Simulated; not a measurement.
**Be3N2: field gradients at two levels of theory**

Cell: a Materials Project structure (computed, not necessarily an observed phase), atoms as given.

Space group Ia-3 (No. 206); a = 8.1275 Å.

| site | Wyckoff | site symmetry | x | y | z |
| --- | --- | --- | --- | --- | --- |
| Be | 48e | 1 | 0.3956 | 0.1353 | 0.3691 |
| N25 | 24d | 2.. | 0.7500 | 0.2288 | 0.0000 |
| N37 | 8a | .-3. | 0.0000 | 0.5000 | 0.0000 |

One atom of each set is listed; the run and its k-mesh use a cell of 40 atoms with edges of 7.04, 7.04, 7.04 Å.

First run. All values are calculated (DFT, PBE, plane waves and PAW, scalar-relativistic, 420 eV cutoff, Γ-centred 5×5×5 k-points, Fermi–Dirac smearing 0.02 eV), not measured.

| site | V_zz (10²¹ V/m²) | η |
| --- | --- | --- |
| Be | -0.26 | 0.94 |
| N25 | 0.58 | 0.26 |
| N37 | -1.22 | 0.00 |

Second run. The same atoms and settings, except that the functional is r2SCAN and the cutoff is 500 eV.

**Question.** Given the first result, estimate the second.

**Answer.** 

```json
{"site": "Be", "V_zz": "-0.26", "η": "0.95", "change of V_zz": "0.00"}
{"site": "N25", "V_zz": "0.57", "η": "0.25", "change of V_zz": "-0.01"}
{"site": "N37", "V_zz": "-1.21", "η": "0.00", "change of V_zz": "+0.01"}
```

No V_zz moves by more than 0.01. In per cent, |V_zz| changes by -1 on N (all sites that start above 0.5).

Timing: of two timed runs behind this (inputs of 40 atoms), the shorter took 40 s of wall time and the longer 83 s, on one thread of Arm Neoverse V1. Launch command: `dft run input.yaml --threads 1 --pin off --max-ram 2560MiB --backend cpu --events-out ev --progress --plain --runs-dir out`. The hosts were shared with other jobs. The program was a development build.
